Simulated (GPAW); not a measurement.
Runs of GPAW 26.7.0 on TiNi. It takes space group Pm-3m (No. 221, cubic). The conventional cell has a = 2.988 Å, b = 2.988 Å, c = 2.988 Å, α = 90.00°, β = 90.00°, γ = 90.00°. Ni (site symmetry m-3m) has 8 Ti at 2.59 Å as nearest neighbours. Ti (site symmetry m-3m) is surrounded by 8 Ni at 2.59 Å. The cell comes from a database or a generator and needn't be the stable form of this composition.

| task | level | potentials or basis | spin | U | cell | k mesh | cutoff (eV) | smearing | maxiter | k mesh for the DOS | dos width | U projector left unscaled | convergence | other keys | mesh quality | gap on the mesh (eV) | pressure (GPa) | moment (μB) |
| --- | --- | --- | --- | --- | --- | --- | --- | --- | --- | --- | --- | --- | --- | --- | --- | --- | --- | --- |
| single point | PBE | GPAW PAW data sets (gpaw-data 1.2.1), pw | collinear, ferromagnetic start | - | as given | 9 × 9 × 9 | 600 | fermi-dirac 0.05 eV | 150 | - | - | - | - | - | not flagged | none | 4.0 | 0.00 |
| single point | PBE | GPAW PAW data sets (gpaw-data 1.2.1), pw | collinear, ferromagnetic start | - | atoms moved at random, drawn with an rms of 0.05 Å | 9 × 9 × 9 | 600 | fermi-dirac 0.05 eV | 150 | - | - | - | - | - | not flagged | none | 4.5 | 0.00 |
| density of states | vdW-DF2 | GPAW PAW data sets (gpaw-data 1.2.1), pw | collinear, antiferromagnetic start | - | volume scaled by 0.96 | 9 × 9 × 9 | 600 | fermi-dirac 0.1 eV | 75 | 13 × 13 × 13 | 0 eV | - | - | several, not listed | not flagged | none | - | 0.00 |
| density of states | RPBE+D3+U | the program's PAW data sets (release 1.2.1) made for this functional, pw | collinear, antiferromagnetic start | Ni d U = 3.5 eV, Ti d U = 5.3 eV | cell strained at random at fixed volume | 5 × 5 × 5 | 600 | fermi-dirac 0.05 eV | 150 | 7 × 7 × 7 | 0.1 eV | yes | - | - | coarse | none | 4.0 | 0.06 |
| single point | rSCAN | GPAW PAW data sets (gpaw-data 1.2.1), pw | collinear, antiferromagnetic start | - | as given | 9 × 9 × 9 | 600 | fermi-dirac 0.05 eV | 150 | - | - | - | - | - | not flagged | none | (a) | 0.51 |
| relaxation of cell and atoms | PBE+D4 | SG15 ONCV 1.2, pw | collinear, ferrimagnetic start | - | relaxed from: volume scaled by 0.92 | 6 × 6 × 6 | 1100 | fermi-dirac 0.05 eV | 150 | - | - | - | density=1e-05 energy=1e-05 | - | coarse | none | 0.1 | 0.68 |

Task: Estimate the missing entries.

Result: (a) 0.2.

Caveats: some runs use coarse meshes; the stock nickel data set gives pressures a few GPa off other programs (some runs); the PAW data sets were made with another functional, which shifts forces and pressure a little (some runs); pairwise dispersion overbinds metals, which lowers pressure and volume (some runs); the U is typed as a test and isn't derived for this compound (some runs); each step starts from the last one's moments, so a moment once lost doesn't come back (some runs); the real-space grid changes only in steps as the cell moves (some runs).

A gap of «none» marks a metal or a gap under the smearing width.

The runs don't all hold the same shells in valence.

Timing: 6 timed runs behind this (inputs of 2 atoms) needed 70 s to 10 min of wall time each (median 4.5 min), on one thread of Arm Neoverse V1 or Intel Xeon Platinum 8259CL (Skylake/Cascade Lake). Of these: PBE+D4 cell relaxation, 4.4 min; rSCAN single point, 5 min; PBE single point (2 runs), 70 s to 10 min each. The times give a sense of scale, and aren't a controlled comparison. The hosts were shared with other jobs, which can slow a run.
